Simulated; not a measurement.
K2Se (started from an entry of an open crystallographic database), relaxed with r2SCAN, was run under altered settings. All numbers are computed, without spin polarisation but where a row says otherwise.

```xyz
3
Lattice="0.0000 3.8405 3.8405 3.8405 0.0000 3.8405 3.8405 3.8405 0.0000" Properties=species:S:1:pos:R:3 pbc="T T T"
K     1.9202    1.9202    1.9202
K     5.7607    5.7607    5.7607
Se    0.0000    0.0000    0.0000
```

The base run's other keys:
```yaml
kpoints:
  mp_grid: { grid: [4, 4, 4] }
hamiltonian:
  xc: hse06
scf:
  occupations: { method: fixed }
  n_extra_bands: 4
```

It takes 12 iterations with 2229 plane waves at 420 eV and 8 k points, and leaves a mean stress of +0.15 GPa. The gap over this mesh is 3.008 eV.

Outcomes, with energy and stress as changes against the base:
```tsv
setting	outcome	ΔF (meV/atom)	Δ mean stress (GPa)	gap on the mesh (eV)	iterations
PBE hybrid, exx coeff 0.3, omega 0.2078 1/Å	converged	–	-0.1	3.187	14
PBE hybrid, exx coeff 0.5, unscreened	converged	–	-0.3	5.309	17
PBE hybrid, exx coeff 0.75, omega 0.5 1/Å	converged	–	-0.3	3.380	17
PBE hybrid, exx coeff 0.1, omega 0.1 1/Å	converged	–	+0.2	2.607	10
scf.occupations: cold 0.5	converged	0.0	0.0	3.008	18
scf.mixing.beta: 0.05	converged	0.0	0.0	3.008	15
```
A dash marks a value that wasn't obtained or can't be compared. Stress is positive in compression.

- PBE hybrid, exx coeff 0.3, omega 0.2078 1/Å. That is 30 % exact exchange, screened with ω = 0.2078 1/Å, against HSE06's 25 % screened at 0.208 1/Å. The mean stress moves by -0.1 GPa and the gap on the mesh by +0.179 eV (to 3.187). Totals of different functionals aren't comparable.
- PBE hybrid, exx coeff 0.5, unscreened. That is 50 % exact exchange, at all ranges, against HSE06's 25 % screened at 0.208 1/Å. The mean stress moves by -0.3 GPa and the gap on the mesh by +2.301 eV (to 5.309). Totals of different functionals aren't comparable.
- PBE hybrid, exx coeff 0.75, omega 0.5 1/Å. That is 75 % exact exchange, screened with ω = 0.5 1/Å, against HSE06's 25 % screened at 0.208 1/Å. The mean stress moves by -0.3 GPa and the gap on the mesh by +0.372 eV (to 3.380). Totals of different functionals aren't comparable.
- PBE hybrid, exx coeff 0.1, omega 0.1 1/Å. That is 10 % exact exchange, screened with ω = 0.1 1/Å, against HSE06's 25 % screened at 0.208 1/Å. The mean stress moves by +0.2 GPa and the gap on the mesh by -0.402 eV (to 2.607). Totals of different functionals aren't comparable. The program warns that on this mesh the truncation of the exchange isn't bounded, so part of the change can be an error of the mesh.

Within 1 meV an atom, 0.1 GPa and 0.005 eV of the base stay: scf.occupations: cold 0.5; scf.mixing.beta: 0.05.

The runs are scalar-relativistic, without spin-orbit coupling.

The program warns that its thresholds are loose for a hybrid's stress.

The meshes of the hybrids are coarse, so their gaps aren't converged to the digits shown.

Timing: 7 timed runs behind this (inputs of 3 atoms) needed 12 to 21 s of wall time each (median 19 s), on 4 threads (processor not recorded). Of these: HSE06 single point, 12 s. Launch command: `dft run input.yaml --threads 4 --pin off --max-ram 3686MiB --backend cpu --events-out ev --progress --plain --runs-dir out`. The program was a development build.
